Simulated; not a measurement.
Crystal: BaAs2Ru2.

```
Ba Ru As
1.0
    -2.08560    2.08560    6.21246
     2.08560   -2.08560    6.21246
     2.08560    2.08560   -6.21246
Ba Ru As
1 2 2
Direct
  0.00000 0.00000 0.00000
  0.25000 0.75000 0.50000
  0.75000 0.25000 0.50000
  0.34863 0.34863 0.00000
  0.65137 0.65137 0.00000
```

The cell is a database's computed one.

- Program: an electronic-structure code
- Task: relaxation of cell and atoms
- Functional: PBEsol
- Dispersion: D4
- Potentials or basis: built-in PAW
- Cutoff: 420 eV (not typed: the program's choice for these potentials)
- k mesh: 9 × 9 × 9
- Occupations: fermi-dirac, width 0.05 eV
- Spin: no spin polarisation

At the start: volume 21.62 Å³/atom.

Task: How do energy, volume and symmetry change on relaxing?

Result: It ends after 6 steps and the volume is 20.24 Å³/atom (-6.4 %); space group I4/mmm (No. 139, to 0.05 Å).

Step by step:
```
step  energy change (eV)  largest force (eV/Å)  volume (Å³)
   1              0.0000                0.0749       108.09
   2             -0.0705                0.2776        98.32
   3             -0.1081                0.0530       101.82
   4             -0.1100                0.0244       101.42
   5             -0.1106                0.0004       101.19
   6             -0.1096                0.0002       101.19
```

Final structure:
```cif
data_structure
_symmetry_space_group_name_H-M 'P 1'
_symmetry_Int_Tables_number 1
_cell_length_a 6.6162
_cell_length_b 6.6162
_cell_length_c 6.6162
_cell_angle_alpha 143.643
_cell_angle_beta 143.643
_cell_angle_gamma 52.361
_cell_volume 101.19
loop_
_atom_site_label
_atom_site_type_symbol
_atom_site_fract_x
_atom_site_fract_y
_atom_site_fract_z
_atom_site_occupancy
Ba1 Ba 0.00000 0.00000 0.00000 1
Ru1 Ru 0.25000 0.75000 0.50000 1
Ru2 Ru 0.75000 0.25000 0.50000 1
As1 As 0.35364 0.35364 0.00000 1
As2 As 0.64636 0.64636 0.00000 1
```

Caveat: the plane-wave basis is chosen anew once the cell has moved, so the energies of steps on either side of that aren't comparable; pairwise dispersion overbinds metals, which lowers pressure and volume; the PAW data sets come from PBE, with cores solved anew for the run's functional, which leaves a small shift of forces and pressure.

The PBEsol+D4 cell relaxation behind this (5 atoms in its input) took 35 s (wall time) on 2 threads of Intel Xeon 6975P-C (Granite Rapids), with a peak memory of 0.77 GiB. Launch command: `dft run input.yaml --threads 2 --pin off --max-ram 5632MiB --backend cpu --events-out ev --progress --plain --runs-dir out`. The host was shared with other jobs. The program was a development build.
